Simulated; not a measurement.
# Al₂Si₂H₄O₉: Electric field gradients

The cell is a Materials Project structure (computed, not necessarily an observed phase), taken as it stands.

Space group Cc (No. 9); a = 9.0497, b = 5.2327, c = 14.9032 Å, β = 99.21°.

| site | Wyckoff | site symmetry | x | y | z |
| --- | --- | --- | --- | --- | --- |
| Al1 | 4a | 1 | 0.3328 | 0.0659 | 0.5020 |
| Al3 | 4a | 1 | 0.6684 | 0.0689 | 0.5021 |
| Si5 | 4a | 1 | 0.5644 | 0.2188 | 0.6885 |
| Si7 | 4a | 1 | 0.2360 | 0.2338 | 0.6896 |
| H9 | 4a | 1 | 0.4207 | 0.6769 | 0.5886 |
| H11 | 4a | 1 | 0.1077 | 0.0791 | 0.8838 |
| H13 | 4a | 1 | 0.7896 | 0.1027 | 0.8731 |
| H15 | 4a | 1 | 0.4640 | 0.1172 | 0.8783 |
| O17 | 4a | 1 | 0.1361 | 0.9980 | 0.7199 |
| O19 | 4a | 1 | 0.6796 | 0.9959 | 0.7351 |
| O21 | 4a | 1 | 0.4121 | 0.1956 | 0.7361 |
| O23 | 4a | 1 | 0.5232 | 0.1812 | 0.5794 |
| O25 | 4a | 1 | 0.7177 | 0.7622 | 0.5798 |
| O27 | 4a | 1 | 0.3249 | 0.7645 | 0.5766 |
| O29 | 4a | 1 | 0.1778 | 0.8715 | 0.4368 |
| O31 | 4a | 1 | 0.7897 | 0.8720 | 0.4378 |
| O33 | 4a | 1 | 0.4840 | 0.9568 | 0.4388 |

One atom of each set is listed; the run and its k-mesh use a cell of 34 atoms with edges of 5.23, 5.23, 14.90 Å.

Level of theory: DFT, PBE, plane waves and PAW, scalar-relativistic, 420 eV cutoff, Γ-centred 5×5×2 k-points, Fermi–Dirac smearing 0.02 eV.

V_zz is the principal component of the electric field gradient with the largest magnitude, η = (V_xx − V_yy)/V_zz and C_Q = eQV_zz/h. ν_Q = 3|C_Q|/[2I(2I − 1)].

²⁷Al: I = 5/2, Q = 146.6 mb; 2H: I = 1, Q = 2.858 mb; ¹⁷O: I = 5/2, Q = -25.58 mb. Q values from Pyykkö, Mol. Phys. 116, 1328 (2018).

```tsv
site	atoms	first shell	C_Q (MHz)	η	ν_Q (MHz)
Al1	2	6 O at 1.87–2.01 Å	-2.87	0.90	0.430
Al3	2	6 O at 1.87–1.99 Å	-2.07	0.60	0.311
H9	2	1 O at 0.97 Å	0.294	0.05	0.441
H11	2	1 O at 0.97 Å	0.307	0.06	0.460
H13	2	1 O at 0.97 Å; also 1 O at 2.21 Å	0.283	0.05	0.425
H15	2	1 O at 0.97 Å; also 1 O at 2.13 Å	0.283	0.07	0.424
O17	2	2 Si at 1.64 Å, angle 144°	-5.79	0.18	0.868
O19	2	2 Si at 1.64–1.65 Å, angle 129°	-5.21	0.54	0.782
O21	2	2 Si at 1.65 Å, angle 129°	-5.15	0.60	0.773
O23	2	1 Si at 1.62 Å, 2 Al at 1.97–2.01 Å	-3.63	0.98	0.545
O25	2	1 Si at 1.62 Å, 2 Al at 1.97–1.99 Å	3.65	0.98	0.548
O27	2	1 H at 0.97 Å, 2 Al at 1.94 Å	-7.64	0.51	1.15
O29	2	1 H at 0.97 Å, 2 Al at 1.87 Å	-8.08	0.62	1.21
O31	2	1 H at 0.97 Å, 2 Al at 1.87–1.88 Å	-7.93	0.63	1.19
O33	2	1 H at 0.97 Å, 2 Al at 1.87 Å	-7.81	0.67	1.17
```

At H9, H11, H13 and H15 V_zz points along its bond to O (within 1°) in each case. At O27, O29, O31 and O33 V_zz points along its shortest bond, to H (within 6°) in each case. At O17, O19 and O21 V_zz runs parallel to the line that joins its two neighbours (within 2°) in each case.

Si has no stable isotope with a ground-state quadrupole moment in the table, so these sites are left out.

The largest force is 0.3 eV/Å, so the atoms aren't at the calculated equilibrium and relaxing them would move these values. Where η is near 1 the sign of V_zz means little.

The run took 45 s of wall time (45 s of CPU time) and 0.96 GiB at its peak, on 1 thread of AMD EPYC 9R45 (Zen 5) (x86_64; 90 cores open to the job, memory cap 2.5 GiB, no GPU), a shared host with a load of 0.5 a core.
